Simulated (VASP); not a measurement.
The system is SnS.

```
Sn S
1.0
     2.07400   -5.74000    0.00000
     2.07400    5.74000    0.00000
     0.00000    0.00000    4.17700
Sn S
2 2
Direct
  0.88000 0.12000 0.25000
  0.12000 0.88000 0.75000
  0.65100 0.34900 0.25000
  0.34900 0.65100 0.75000
```

Measurements of this composition are mostly on another form, of space group No. 62.

| Item | Value |
| --- | --- |
| Program | VASP 6.6.1 |
| Task | relaxation of cell and atoms |
| Functional | PBEsol |
| Potentials or basis | VASP PAW PBE potentials, release 64 (Sn, S) |
| Cutoff | 580 eV |
| k mesh | 10 × 10 × 8 |
| Occupations | gaussian, width 0.02 eV |
| Spin | no spin polarisation |

At the start: pressure -4.4 GPa; volume 24.86 Å³/atom.

**Question.** How do energy, volume and symmetry change on relaxing?

**Answer.** Over 23 steps the energy falls by 32.5 meV/atom and the volume is 22.96 Å³/atom (-7.6 %); space group Cmcm (No. 63, to 0.05 Å).

The path:
| step | energy change (eV) | largest force (eV/Å) | pressure (GPa) | volume (Å³) |
| --- | --- | --- | --- | --- |
| 1 | 0.0000 | 0.4745 | -4.44 | 99.45 |
| 2 | -0.1030 | 0.3785 | 2.05 | 89.86 |
| 3 | -0.1186 | 0.2401 | 0.10 | 92.24 |
| 4 | -0.1268 | 0.0599 | 0.06 | 91.88 |
| 5 | -0.1268 | 0.0584 | 0.06 | 91.88 |
| 6 | -0.1274 | 0.0502 | -0.01 | 91.98 |
| 7 | -0.1287 | 0.0449 | -0.22 | 92.26 |
| 8 | -0.1277 | 0.0474 | -0.62 | 92.84 |
| 9 | -0.1289 | 0.0456 | -0.33 | 92.43 |
| 10 | -0.1293 | 0.0293 | -0.24 | 92.31 |
| 11 | -0.1297 | 0.0268 | -0.05 | 92.08 |
| 12 | -0.1297 | 0.0301 | 0.01 | 92.00 |
| 13 | -0.1298 | 0.0240 | 0.01 | 91.98 |
| 14 | -0.1299 | 0.0058 | 0.02 | 91.91 |
| 15 | -0.1299 | 0.0041 | 0.02 | 91.89 |
| 16 | -0.1300 | 0.0041 | 0.00 | 91.91 |
| 17 | -0.1300 | 0.0039 | -0.04 | 91.93 |
| 18 | -0.1300 | 0.0040 | -0.03 | 91.93 |
| 19 | -0.1301 | 0.0063 | 0.00 | 91.88 |
| 20 | -0.1301 | 0.0079 | 0.02 | 91.84 |
| 21 | -0.1301 | 0.0073 | 0.02 | 91.85 |
| 22 | -0.1301 | 0.0068 | 0.01 | 91.86 |
| 23 | -0.1301 | 0.0036 | 0.00 | 91.85 |

Final structure:
```cif
data_structure
_symmetry_space_group_name_H-M 'P 1'
_symmetry_Int_Tables_number 1
_cell_length_a 5.9940
_cell_length_b 5.9940
_cell_length_c 4.0324
_cell_angle_alpha 90.000
_cell_angle_beta 90.000
_cell_angle_gamma 140.655
_cell_volume 91.85
loop_
_atom_site_label
_atom_site_type_symbol
_atom_site_fract_x
_atom_site_fract_y
_atom_site_fract_z
_atom_site_occupancy
Sn1 Sn 0.87711 0.12289 0.25000 1
Sn2 Sn 0.12289 0.87711 0.75000 1
S1 S 0.64736 0.35264 0.25000 1
S2 S 0.35264 0.64736 0.75000 1
```

Caveat: the PAW data sets were made with another functional, which shifts forces and pressure a little.

Run time: the PBEsol cell relaxation behind this (4 atoms in its input) took 21 min on one MPI rank of Intel Xeon 6975P-C (Granite Rapids). Command: `mpirun -np 1 vasp_std > vasp.out`. The host was shared, so the time is rough.
